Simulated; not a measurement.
**YHg: strain energy, fitted**

YHg, Pm-3m, a = 3.666 Å. The structure is a COD entry; whether it is the stable form wasn't checked. The program: PBEsol, PAW, 420 eV, Γ-centred 14×14×14 mesh on 2 atoms, Gaussian smearing 0.10 eV; no spin polarisation. Series: shear of c along a, cell held, atoms fixed by symmetry; x is the strain in per cent (engineering shear). y is the free energy over the unstrained cell, V0 = 24.635 Å³/atom. Symmetry makes y even in x.

```tsv
x (%)	y (meV/atom)
0.0	0.00
2.0	1.22
4.0	4.84
6.0	?
8.0	18.96
12.0	41.50
```

Problem. Fit y = c2 x² + c4 x⁴ to the other rows, turn c2 into a modulus, and predict the missing energy.

Solution. Least squares on the rows shown. y = 0.30295 x² − 0.00010252 x⁴. In eV per unit strain² c2 is 3.030; this is the shear stiffness (E = ½ C V0 γ²): 2 × 3.030 × 160.2 / (24.635) = 39 GPa. At x = 6.0 the fit asked for gives 10.77 meV/atom. The run gave 10.78 meV/atom, so the fit is 0.01 meV/atom too low, within the rms miss on the fitted rows (0.01 meV/atom).

Spin–orbit coupling is left out, which can shift energies with elements as heavy as these.

Time and hardware: 6 of the runs behind this (PBEsol single point; inputs of 2 atoms) took 4.2 to 10 s of wall time each (median 10 s), on one thread of AMD EPYC 9R45 (Zen 5) or Arm Neoverse V2. The hosts were shared with other jobs. The program was a development build.
